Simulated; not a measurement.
# ScIn3: a fit and a missing row

ScIn3, Pm-3m, a = 4.537 Å. The structure is a COD entry; whether it is the stable form wasn't checked. The program: PBE, PAW, 420 eV, Γ-centred 10×10×10 mesh on 4 atoms, Gaussian smearing 0.10 eV; no spin polarisation. Symmetry fixes shape and atoms, so the cell is only scaled; pressure is positive in compression.

| V (Å³/atom) | P (GPa) |
| --- | --- |
| 20.548 | 9.76 |
| 21.249 | 6.69 |
| 21.949 | 4.06 |
| 22.650 | 1.85 |
| 23.351 | -0.01 |
| 24.051 | -1.58 |
| 24.752 | ? |
| 25.686 | -4.33 |

Q: Take V0 = 23.351 Å³/atom, count pressures from its P0 = -0.01 GPa, fit the third-order Birch–Murnaghan form to the other rows, and predict the missing pressure.

A: With the Eulerian strain f = ½[(V0/V)^(2/3) − 1] and y = (P − P0)/[3f(1 + 2f)^(5/2)], the form is the line y = B0 + 1.5 B0 (B0′ − 4) f. Rows (f, y): 0.04450, 59.1; 0.03245, 58.8; 0.02107, 58.1; 0.01026, 57.4; -0.00975, 56.4; -0.03078, 54.8. Means f = 0.01129, y = 57.433; Σ(Δf)² = 0.003860, ΣΔfΔy = 0.2233; the slope is their ratio. y = 56.78 + 57.86 f GPa, so B0 = 56.8 GPa and B0′ = 4 + 2 × (57.86)/(3 × 56.78) = 4.68. At V = 24.752, f = -0.01905, y = 55.68 and P = -2.90 GPa. The run gave -2.90 GPa, the same to the digits shown.

Cost: 8 runs of about 1.9 core-minutes in all, on Arm Neoverse V1 (shared hosts).